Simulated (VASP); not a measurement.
TaS2, 6 atoms in the cell. It takes space group P6_3/mmc (No. 194, hexagonal). The conventional cell has a = 3.339 Å, b = 3.339 Å, c = 12.551 Å, α = 90.00°, β = 90.00°, γ = 120.00°. Around Ta (site symmetry -6m2) lie 6 S at 2.47 Å. Around S (site symmetry 3m) lie 3 Ta at 2.47 Å. The cell is a database's computed one.

| Item | Value |
| --- | --- |
| Program | VASP 6.6.1 |
| Task | band structure |
| Functional | PBE |
| Potentials or basis | VASP PAW PBE potentials, release 64 (Ta_pv, S) |
| Cutoff | 520 eV |
| k mesh | 7 × 7 × 3 |
| Occupations | fermi-dirac, width 0.05 eV |
| Spin | spin-orbit coupling, no magnetisation |
| Further INCAR settings | ALGO = Fast; EDIFF = 1e-06 |

Potentials or basis: VASP PAW PBE potentials, release 64 (Ta_pv, S).

Launch:

```sh
$ cat potpaw_PBE.64/Ta_pv/POTCAR potpaw_PBE.64/S/POTCAR > POTCAR
$ cp INCAR.step1 INCAR
$ cp KPOINTS.step1 KPOINTS
$ mpirun -np 1 vasp_ncl > vasp.out
$ cp INCAR.step2 INCAR
$ cp KPOINTS.step2 KPOINTS
$ mpirun -np 1 vasp_ncl > vasp.out
```

Hardware: 1 thread of AMD EPYC 7R13 Processor (Zen 3), on a shared host.

Problem. How long does it take, and how much memory?

Solution. Run time: 38 min on 1 thread of AMD EPYC 7R13 Processor (Zen 3), on a shared host, peak memory 1 GiB. Counts: scf iterations 11, k points 90.
